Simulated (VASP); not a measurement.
# SnS2 (Berndtite-2T) (P-3m1) in VASP: notebook, part 2 of 2

VASP 6.6.1. Earlier steps stand in the parts before.

### Step 3. Single point, PBE

Input file INCAR:

```
SYSTEM = SnS2
PREC     = Accurate       ! precision mode
ENCUT    = 520            ! plane-wave cutoff, eV
EDIFF    = 1E-6           ! SCF threshold, eV
ISMEAR   = 0              ! smearing method
SIGMA    = 0.013000000000000001 ! smearing width, eV
LREAL    = .FALSE.        ! projectors in reciprocal space
LASPH    = .TRUE.         ! aspherical terms in the spheres
NELM     = 80             ! most SCF steps
ALGO     = Normal         ! electronic algorithm
ISIF     = 2              ! what is computed and relaxed
LWAVE    = .FALSE.        ! write WAVECAR
LCHARG   = .FALSE.        ! write CHGCAR
GGA      = PE             ! functional
NBANDS   = 20             ! bands
```

Input file KPOINTS:

```
regular mesh
0
G
  8 8 5
  0 0 0
```

Input file POSCAR:

```
SnS2
1.0
    3.6390000000      0.0000000000      0.0000000000
   -1.8195000000      3.1514664444      0.0000000000
    0.0000000000      0.0000000000      5.8680000000
Sn S
1 2
Direct
    0.0000000000      0.0000000000      0.0000000000
    0.6666666667      0.3333333333      0.7500000000
    0.3333333333      0.6666666667      0.2500000000
```

Potentials or basis: VASP PAW PBE potentials, release 64 (Sn_d, S).

The run is started by

```sh
$ cat potpaw_PBE.64/Sn_d/POTCAR potpaw_PBE.64/S/POTCAR > POTCAR
$ mpirun -np 1 vasp_std > vasp.out
```

OUTCAR:

```text
SYSTEM = SnS2
   PREC = Accurate
   ENCUT = 520
   EDIFF = 1E-6
   ISMEAR = 0
   LREAL = .FALSE.
   LASPH = .TRUE.
   NELM = 80
   ISIF = 2
   GGA = PE

 ion  position               nearest neighbor table
   1  0.000  0.000  0.000-   2 2.56   3 2.56   2 2.56   3 2.56   2 2.56   3 2.56
   2  0.667  0.333  0.750-   1 2.56   1 2.56   1 2.56
   3  0.333  0.667  0.250-   1 2.56   1 2.56   1 2.56

  LATTYP: Found a hexagonal cell.
 ALAT       =     3.6390000000
 C/A-ratio  =     1.6125309151

  Lattice vectors:

 A1 = (   3.6390000000,   0.0000000000,   0.0000000000)
 A2 = (  -1.8195000000,   3.1514664444,   0.0000000000)
 A3 = (   0.0000000000,   0.0000000000,   5.8680000000)

Analysis of symmetry for initial positions (statically):
=====================================================================
 Subroutine PRICEL returns:
 Original cell was already a primitive cell.

 Routine SETGRP: Setting up the symmetry group for a
 hexagonal supercell.

 Subroutine GETGRP returns: Found 12 space group operations
 (whereof 12 operations were pure point group operations)
 out of a pool of 24 trial point group operations.

The static configuration has the point symmetry D_3d.
[... 164 lines left out ...]

 E-fermi :   4.8855     XC(G=0):  -9.6615

 val. band max:        4.7947456817   @ k =   0.0000   0.0000   0.0000
 cond. band min:       6.2702492461   @ k =   0.5000   0.0000   0.4000
 fundamental gap:      1.4755035644
 Fermi energy:         4.8854572638

 k-point     1 :       0.0000    0.0000    0.0000
  band No.  band energies     occupation
      1     -16.1456      2.00000
      2     -16.1456      2.00000
      3     -16.1011      2.00000
      4     -16.0727      2.00000
      5     -16.0727      2.00000
      6      -9.0632      2.00000
[... 541 lines left out ...]
     19      12.7895      0.00000
     20      15.1211      0.00000

 [... further k-points ...]

------------------------ aborting loop because EDIFF is reached ----------------------------------------

  FORCE on cell =-STRESS in cart. coord.  units (eV):
  Direction    XX          YY          ZZ          XY          YZ          ZX
  --------------------------------------------------------------------------------------
  -------------------------------------------------------------------------------------
  Total        1.8046824      1.8046824      1.6612612      0.0000000      0.0000000      0.0000000
  in kB       42.9661585     42.9661585     39.5515638      0.0000000      0.0000000      0.0000000
  external PRESSURE =      41.8279603 kB  Pullay stress =       0.0000000 kB

 VOLUME and BASIS-vectors are now :
 -----------------------------------------------------------------------------
  energy-cutoff  :      520.00
  volume of cell :       67.30
      direct lattice vectors                 reciprocal lattice vectors
     3.639000000  0.000000000  0.000000000     0.274800769  0.158656298  0.000000000
    -1.819500000  3.151466444  0.000000000     0.000000000  0.317312596  0.000000000
     0.000000000  0.000000000  5.868000000     0.000000000  0.000000000  0.170415815

 POSITION                                       TOTAL-FORCE (eV/Angst)
 -----------------------------------------------------------------------------------
      0.00000      0.00000      0.00000         0.000000      0.000000      0.000000
      1.81950      1.05049      4.40100        -0.000000      0.000000     -0.240417
     -0.00000      2.10098      1.46700         0.000000     -0.000000      0.240417
 -----------------------------------------------------------------------------------
    total drift:                               -0.000000     -0.000000     -0.000000

  FREE ENERGIE OF THE ION-ELECTRON SYSTEM (eV)
  ---------------------------------------------------
  free  energy   TOTEN  =       -13.1386725332 eV

  energy  without entropy=      -13.1386725332  energy(sigma->0) =      -13.13867253
```

stdout:

```text
POSCAR found type information on POSCAR SnS
 POSCAR found :  2 types and       3 ions
 scaLAPACK will be used
 LDA part: xc-table for (Slater+PW92), standard interpolation
 POSCAR, INCAR and KPOINTS ok, starting setup
 FFT: planning ... GRIDC
 FFT: planning ... GRID_SOFT
 FFT: planning ... GRID
 WAVECAR not read
 entering main loop
```

It took 37 s on 1 thread of Intel Xeon Platinum 8259CL at 2.50GHz (Skylake/Cascade Lake), shared host; peak memory 0.21 GiB.

What came out:

```
Free energy            : -13.1387 eV
Pressure               : 4.2 GPa
Largest force          : 0.240 eV/Å
Band gap on the k mesh : 1.48 eV, indirect (least direct gap 1.95 eV)
```

Forces in eV/Å, atoms in the order of the input:
```
Sn   0.000  0.000  0.000
S    0.000  0.000 -0.240
S    0.000  0.000  0.240
```

Caveat: spin-orbit coupling is left out, which moves the levels of the heavy elements; an odd mesh through Γ misses points on the zone boundary, where band edges often lie; this functional lacks dispersion, which binds the layers, so the pressure and a relaxed spacing across them are unreliable.

### Step 4. Relaxation of cell and atoms, vdW-DF-cx

Input file INCAR:

```
  PREC = Accurate
  ENCUT = 600
  EDIFF = 1E-6
  ISMEAR = -1
  SIGMA = 0.05
  LREAL = F
  LASPH = T
  NELM = 80
  ALGO = Fast
  ISIF = 3
  LWAVE = F
  LCHARG = F
  GGA = CX
  LUSE_VDW = T
  AGGAC = 0.0
  IBRION = 2
  NSW = 40
  EDIFFG = -0.02
```

Input file KPOINTS:

```
regular mesh
0
Gamma
  8 8 5
```

POSCAR is that of step 3.

The run is started by

```sh
$ cat potpaw_PBE.64/Sn_d/POTCAR potpaw_PBE.64/S/POTCAR > POTCAR
$ mpirun -np 1 vasp_std > vasp.out
```

Wall time 5.3 min (1 thread of Intel Xeon Platinum 8259CL at 2.50GHz (Skylake/Cascade Lake), shared host); peak memory 0.48 GiB.

The run converged. Its results:

```yaml
Free_energy: -7.3949 eV
Relaxed_volume: 22.85 Å³/atom
Relaxed_cell: a = 3.661 Å, b = 3.661 Å, c = 5.905 Å, α = 90.00°, β = 90.00°, γ = 120.00°
Space_group_after_relaxing_to_0.05_Å: P-3m1 (No. 164)
Energy_gained_by_relaxing: 2.9 meV/atom
Ionic_steps: 3
Pressure_after_relaxing: 0.0 GPa
Largest_force_after_relaxing: 0.011 eV/Å
Band_gap_on_the_k_mesh: 1.35 eV, indirect (least direct gap 1.81 eV)
```

Forces in eV/Å, atoms in the order of the input:
```
Sn   0.000  0.000  0.000
S    0.000  0.000 -0.011
S    0.000  0.000  0.011
```

Stress tensor (GPa, compression positive):
```
 0.02  0.00  0.00
 0.00  0.02  0.00
 0.00  0.00 -0.08
```

The path:
| step | energy change (eV) | largest force (eV/Å) | pressure (GPa) | volume (Å³) |
| --- | --- | --- | --- | --- |
| 1 | 0.0000 | 0.2618 | 1.78 | 67.30 |
| 2 | -0.0012 | 0.2079 | -1.58 | 69.75 |
| 3 | -0.0086 | 0.0107 | -0.01 | 68.55 |

Final structure:
```xyz
3
Lattice="3.6614 0.0000 0.0000 -1.8307 3.1709 0.0000 0.0000 0.0000 5.9046" Properties=species:S:1:pos:R:3 pbc="T T T"
Sn   -1.8307    3.1709    0.0000
S     1.8307    1.0570    4.4219
S     0.0000    2.1139    1.4828
```

Levels at points of the mesh, in eV from the valence-band top:
```csv
k point,band 10,band 11,band 12,band 13,band 14,band 15,band 16,band 17
"(0.00, 0.00, 0.00)",-0.61,-0.34,-0.34,0.00,1.81,3.62,5.37,5.37
"(0.50, 0.00, 0.00)",-2.72,-2.49,-1.04,-0.27,1.65,4.41,5.91,6.02
```

Caveat: the PAW data sets were made with another functional, which shifts forces and pressure a little; spin-orbit coupling is left out, which moves the levels of the heavy elements; an odd mesh through Γ misses points on the zone boundary, where band edges often lie. Zero-point motion and thermal expansion aren't in these numbers.

### Step 5. Relaxation of cell and atoms, vdW-DF2

Input file INCAR:

```
PREC = Accurate
ENCUT = 600
EDIFF = 1E-7
ISMEAR = -1
SIGMA = 0.05
LREAL = F
LASPH = T
NELM = 60
ALGO = Normal
ISIF = 3
LWAVE = F
LCHARG = F
GGA = ML
LUSE_VDW = T
AGGAC = 0.0
ZAB_VDW = -1.8867
IBRION = 2
NSW = 60
EDIFFG = -0.02
```

KPOINTS is that of step 4.

POSCAR is that of step 4.

The run is started by

```sh
$ cat potpaw_PBE.64/Sn_d/POTCAR potpaw_PBE.64/S/POTCAR > POTCAR
$ mpirun -np 1 vasp_std > vasp.out
```

Run time: 18 min. Hardware: 1 thread of Intel Xeon Platinum 8259CL at 2.50GHz (Skylake/Cascade Lake), shared host; peak memory 0.48 GiB.

It converged, with:

```yaml
Free_energy: -6.0564 eV
Relaxed_volume: 25.55 Å³/atom
Relaxed_cell: a = 3.829 Å, b = 3.829 Å, c = 6.036 Å, α = 90.00°, β = 90.00°, γ = 120.00°
Space_group_after_relaxing_to_0.05_Å: P-3m1 (No. 164)
Energy_gained_by_relaxing: 87.2 meV/atom
Ionic_steps: 13
Pressure_after_relaxing: 0.1 GPa
Band_gap_on_the_k_mesh: 0.90 eV, direct
```

Step by step:
```csv
step,energy change (eV),largest force (eV/Å),pressure (GPa),volume (Å³)
1,0.0000,0.8510,9.98,67.30
2,-0.1483,0.7635,-4.07,81.84
3,-0.2489,0.2587,0.07,75.47
4,-0.2588,0.1216,0.03,75.84
5,-0.2606,0.0309,0.01,76.09
6,-0.2606,0.0354,0.01,76.08
7,-0.2607,0.0265,0.05,76.09
8,-0.2610,0.0087,0.14,76.12
9,-0.2611,0.0269,0.31,76.17
10,-0.2611,0.0131,0.25,76.15
11,-0.2612,0.0121,0.23,76.20
12,-0.2613,0.0081,0.17,76.35
13,-0.2615,0.0003,0.07,76.64
```

Final structure:
```
Sn S
1.0
     3.82899    0.00000    0.00000
    -1.91450    3.31601    0.00000
     0.00000    0.00000    6.03633
Sn S
1 2
Direct
  0.00000 0.00000 0.00000
  0.66667 0.33333 0.75143
  0.33333 0.66667 0.24857
```

Levels at points of the mesh, in eV from the valence-band top:
| k point | band 10 | band 11 | band 12 | band 13 | band 14 | band 15 | band 16 | band 17 |
| --- | --- | --- | --- | --- | --- | --- | --- | --- |
| (0.00, 0.00, 0.00) | -0.72 | -0.48 | -0.48 | 0.00 | 0.90 | 3.40 | 4.97 | 4.97 |
| (0.50, 0.00, 0.00) | -2.32 | -2.28 | -0.88 | -0.35 | 1.29 | 4.25 | 5.71 | 6.20 |

Caveat: the PAW data sets were made with another functional, which shifts forces and pressure a little; spin-orbit coupling is left out, which moves the levels of the heavy elements; an odd mesh through Γ misses points on the zone boundary, where band edges often lie; the volume moved by +14 % from the deposited cell, more than functionals usually miss.

### Step 6. The runs side by side

| task | level | potentials or basis | cell | cutoff (eV) | smearing | gap on the mesh (eV) | pressure (GPa) | relaxed volume (Å³/atom) | largest force (eV/Å) |
| --- | --- | --- | --- | --- | --- | --- | --- | --- | --- |
| relaxation of cell and atoms | BLYP+D3 | VASP PAW PBE potentials, release 64 (Sn_d, S_h) | relaxed | 980 | fermi-dirac 0.1 eV | 1.17 | 0.0 | 24.07 | - |
| single point | PBE | VASP PAW PBE potentials, release 64 (Sn_d, S) | as given | 520 | gaussian 0.013 eV | 1.48 | 4.2 | - | 0.24 |
| relaxation of cell and atoms | vdW-DF-cx | VASP PAW PBE potentials, release 64 (Sn_d, S) | relaxed | 600 | fermi-dirac 0.05 eV | 1.35 | 0.0 | 22.85 | 0.01 |
| relaxation of cell and atoms | vdW-DF2 | VASP PAW PBE potentials, release 64 (Sn_d, S) | relaxed | 600 | fermi-dirac 0.05 eV | 0.90 | 0.1 | 25.55 | - |

Alike in all rows: no spin polarisation; k mesh 8 × 8 × 5.

Caveats: spin-orbit coupling is left out, which moves the levels of the heavy elements; an odd mesh through Γ misses points on the zone boundary, where band edges often lie; the PAW data sets were made with another functional, which shifts forces and pressure a little (some runs); this functional lacks dispersion, which binds the layers, so the pressure and a relaxed spacing across them are unreliable (some runs); the volume moved by +14 % from the deposited cell, more than functionals usually miss (some runs).

Absolute energies hang on the potentials; compare differences alone.
